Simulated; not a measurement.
## ScAs, one cell by several methods

```
Sc As
1.0
     0.00000    2.74350    2.74350
     2.74350    0.00000    2.74350
     2.74350    2.74350    0.00000
Sc As
1 1
Direct
  0.00000 0.00000 0.00000
  0.50000 0.50000 0.50000
```

Atoms are numbered in the order listed.

The cell is COD entry 9008711, as deposited and not checked against the literature; nothing was relaxed. It differs from other determinations.

All numbers are computed: DFT, PBE, PAW with the program's default frozen-core files, scalar-relativistic; DFT, PBE, all-electron PAW with datasets made for the crystal, scalar-relativistic; DFT, PBE, all-electron LAPW, scalar-relativistic.

For PAW: a Γ-centred 10×10×10 k mesh, Fermi–Dirac smearing of 0.03 eV, cutoff 420 eV, no spin polarisation. The crystal-made all-electron datasets (AE datasets) take a cutoff of 240 eV at this cell. LAPW targets a basis error of 0.5 meV/atom. The runs share mesh, smearing and spin set-up. Plane-wave (PAW) pressures include the program's estimate of the Pulay term.

Stress and pressure are positive in compression.

Levels count from the Fermi level.

```json
{"quantity": "pressure (GPa)", "PAW": "-0.16", "AE datasets": "-0.16", "LAPW": "-0.16"}
{"quantity": "highest filled level at X (eV)", "PAW": "-0.577", "AE datasets": "-0.578", "LAPW": "-0.578"}
{"quantity": "lowest empty level at X (eV)", "PAW": "1.980", "AE datasets": "1.980", "LAPW": "1.980"}
{"quantity": "highest filled level at Γ (eV)", "PAW": "-11.659", "AE datasets": "-11.658", "LAPW": "-11.658"}
{"quantity": "lowest empty level at Γ (eV)", "PAW": "0.829", "AE datasets": "0.829", "LAPW": "0.829"}
```

PAW's pressure differs from the LAPW value by about 0.01 GPa or less.

Run times: 3 timed runs behind this (inputs of 2 atoms) took 15 to 23 s of wall time each, on one thread (processor not recorded). Launch command: `dft run input.yaml --threads 1 --pin off --max-ram 2048MiB --backend cpu --events-out ev --progress --plain --runs-dir out`. The program was a development build.
